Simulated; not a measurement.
## How far is PAW off for MgCu4Sn?

```
Mg Cu Sn
1.0
     0.00000    3.52100    3.52100
     3.52100    0.00000    3.52100
     3.52100    3.52100    0.00000
Mg Cu Sn
1 4 1
Direct
  0.75000 0.75000 0.75000
  0.37500 0.87500 0.37500
  0.37500 0.37500 0.87500
  0.37500 0.37500 0.37500
  0.87500 0.37500 0.37500
  0.00000 0.00000 0.00000
```

Atoms are numbered in the order listed.

The cell is COD entry 1525035, as deposited and not checked against the literature; nothing was relaxed. Its inner coordinates are ideal values, not refined ones.

No spin–orbit coupling, which matters for the heavy atoms here.

Levels of theory: DFT, PBE, PAW with the program's default frozen-core files, scalar-relativistic; DFT, PBE, all-electron PAW with datasets made for the crystal, scalar-relativistic; DFT, PBE, all-electron LAPW, scalar-relativistic.

For PAW: a Γ-centred 9×9×9 k mesh, Fermi–Dirac smearing of 0.08 eV, cutoff 420 eV, no spin polarisation. The crystal-made all-electron datasets (AE datasets) take a cutoff of 300 eV at this cell. LAPW targets a basis error of 1 meV/atom. The runs share mesh, smearing and spin set-up. Plane-wave (PAW) pressures include the program's estimate of the Pulay term.

Stress and pressure are positive in compression.

Levels count from the Fermi level.

| quantity | PAW | AE datasets | LAPW |
| --- | --- | --- | --- |
| pressure (GPa) | 1.89 | 1.87 | 1.87 |
| force on Cu2, y (eV/Å) | 0.076 | 0.077 | 0.077 |
| highest filled level at U (eV) | -0.877 | -0.876 | -0.876 |
| lowest empty level at U (eV) | 1.318 | 1.317 | 1.317 |
| highest filled level at X (eV) | -0.816 | -0.815 | -0.815 |
| lowest empty level at X (eV) | 5.884 | 5.886 | 5.886 |
| highest filled level at W (eV) | -1.761 | -1.760 | -1.760 |
| lowest empty level at W (eV) | 0.604 | 0.604 | 0.604 |

Timing: 3 timed runs behind this (inputs of 6 atoms) took 31 to 98 s of wall time each, on 2 threads (processor not recorded). The program was a development build.
